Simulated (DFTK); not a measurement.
## LiO under changes of volume

One of the cells (7.608 Å³/atom); the others are scaled copies at fixed shape and fractional positions:

```xyz
2
Lattice="2.6716 0.0000 0.0000 0.0000 2.6716 0.0000 0.0000 0.0000 2.1319" Properties=species:S:1:pos:R:3 pbc="T T T"
O     1.3358    1.3358    1.0659
Li    0.0000    0.0000    0.0000
```

The cell comes from a database or a generator and needn't be the stable form of this composition.

- Program: DFTK 0.8.2
- Functional: PBEsol
- Potentials or basis: dojo.nc.sr.pbesol.v0_4_1.standard.upf (PBEsol)
- Cutoff: 1143 eV
- k mesh: 10 × 10 × 12
- Occupations: fermi-dirac, width 0.05 eV
- Spin: no spin polarisation

```tsv
volume (Å³/atom)	energy over the lowest point (meV/atom)	pressure (GPa)
7.152	0.00	0.0
7.304	?	?
7.456	4.08	-4.1
7.608	8.79	-5.8
7.760	15.04	-7.3
7.912	22.65	-8.7
8.065	31.51	-9.9
```

Q: What does the run at 7.304 Å³/atom give?

A: Energy over the lowest point 1.08 meV/atom; pressure -2.2 GPa.

Worked out: A Birch-Murnaghan fit of order 3 (a polynomial in V^(-2/3)) to the other rows has its minimum at 7.15 Å³/atom, just outside them, with B0 = V·E''(V) = 108 GPa and B' = 4.6 at fixed shape and positions, which overstates the stiffness. It gives 1.07 meV/atom at 7.304 Å³/atom, against the run's 1.08, and -dE/dV = -2.2 GPa, against -2.2.

Energies are extrapolated to zero smearing.

Caveats: an odd number of electrons without spin polarisation forces a metal; a magnetic or distorted state may lie lower.

Time and hardware: 7 timed runs behind this (PBEsol single point; inputs of 2 atoms) needed 19 to 26 s of wall time each (median 20 s), on one thread of AMD EPYC 9R45 (Zen 5). Launch command: `julia --threads=1 run.jl`. The hosts were shared with other jobs, which can slow a run.
